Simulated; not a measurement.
# HfS3: equation of state with PBEsol

HfS3:

```
Hf S
1.0
     5.13401    0.00000    0.00000
     0.00000    3.59888    0.00000
    -1.20588    0.00000    9.08945
Hf S
2 6
Direct
  0.71442 0.25000 0.34864
  0.28558 0.75000 0.65136
  0.47284 0.75000 0.17805
  0.52716 0.25000 0.82195
  0.76230 0.75000 0.55190
  0.23770 0.25000 0.44810
  0.12427 0.25000 0.82182
  0.87573 0.75000 0.17818
```

The cell is a database's computed one.

```json
{"Program": "unnamed code", "Task": "equation of state", "Functional": "PBEsol", "Potentials or basis": "built-in PAW", "Cutoff": "420 eV", "Density cutoff": "1680 eV", "k mesh": "5 × 7 × 3", "Occupations": "fermi-dirac, width 0.05 eV", "Spin": "no spin polarisation"}
```

```json
{"Equilibrium volume": "20.67 Å³/atom", "Bulk modulus at fixed shape and positions": "101 GPa", "Pressure derivative of the bulk modulus": "4.1"}
```

Energy against volume, from the lowest point:
```
volume (Å³/atom)  energy (meV/atom)
          19.733              14.25
          20.153               4.07
          20.573               0.00
          20.993               1.43
          21.413               7.83
          21.833              18.69
          22.252              33.58
```

All runs of the series together: 38 s on 4 threads of Arm Neoverse V1 (shared host).

Caveat: the cell was scaled at fixed shape and fractional positions, which overstates the stiffness of a crystal with free parameters, most of all of layers and chains; this functional lacks dispersion, which binds the layers, so the pressure and a relaxed spacing across them are unreliable. Spin-orbit coupling is left out, which matters for the levels of Hf.
